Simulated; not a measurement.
The system is Zr2CN.

```xyz
4
Lattice="1.6450 0.9497 5.3726 -1.6450 0.9497 5.3726 0.0000 -1.8995 5.3726" Properties=species:S:1:pos:R:3 pbc="T T T"
Zr    0.0000    0.0000    4.0445
Zr    0.0000    0.0000   12.0734
N     0.0000    0.0000    8.0589
C     0.0000    0.0000    0.0000
```

The cell comes from a database or a generator and needn't be the stable form of this composition.

Base run:

| Item | Value |
| --- | --- |
| Program | unnamed code |
| Functional | PBEsol |
| Potentials or basis | built-in PAW |
| Cutoff | 420 eV |
| Density cutoff | 1680 eV |
| k mesh | 9 × 9 × 9 |
| Occupations | fermi-dirac, width 0.05 eV |
| Spin | no spin polarisation |
| Hubbard terms | Zr d U = 5 eV |

Its results: band gap on the k mesh none (metal or under the smearing width); pressure 0.6 GPa; largest force 0.050 eV/Å.

The run is repeated on the same cell with these changes: hubbard terms from Zr d U = 5 eV to none; hubbard projectors from ortho-atomic (the default) to none. What comes out?

Band gap on the k mesh none (metal or under the smearing width); pressure -5.9 GPa; largest force 0.088 eV/Å.

Caveats: the PAW data sets come from PBE, with cores solved anew for the run's functional, which leaves a small shift of forces and pressure; U without spin polarisation on a metal has little footing (some runs).

Not every run made on this cell is shown here.

Wall-clock times with 4 atoms in the input: PBEsol band structure, 1.8 s on 2 threads of AMD EPYC 9R45 (Zen 5); PBEsol+U band structure, 4.1 s on 2 threads of Intel Xeon 6975P-C (Granite Rapids). Launch command: `dft run input.yaml --threads 2 --pin off --max-ram 5632MiB --backend cpu --events-out ev --progress --plain --runs-dir out`. This isn't a like-for-like benchmark. The hosts were shared, and the program was a development build.
